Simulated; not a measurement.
## Zn-67 fingerprints of the forms of ZnH2O2

The numbers come from a DFT calculation (PBE, plane waves and PAW, scalar-relativistic, 420 eV cutoff). Q(Zn-67) = 122.0 mb, I = 5/2. The cells come from the Materials Project (computed, not necessarily observed phases), with the atoms as given. Calculated pressures reach 4 GPa in size and forces 0.3 eV/Å in them. Spin–orbit coupling is left out.

**Question.** Rank the structures by their largest Zn-67 |C_Q|, smallest first.
A. P2_12_12_1, 20 atoms in the cell run; Zn site: 4 O at 1.94–1.97 Å
B. P2_1, 20 atoms in the cell run; Zn sites: (1) 4 O at 1.98–2.01 Å. (2) 4 O at 1.98–2.02 Å.

**Answer.** A (5.89 MHz), B (6.97 MHz).

Run times: of two timed runs behind this (inputs of 20 atoms), the shorter took 42 s of wall time and the longer 75 s, on one thread of Arm Neoverse V1. The hosts were shared, so the times are rough. The program was a development build.
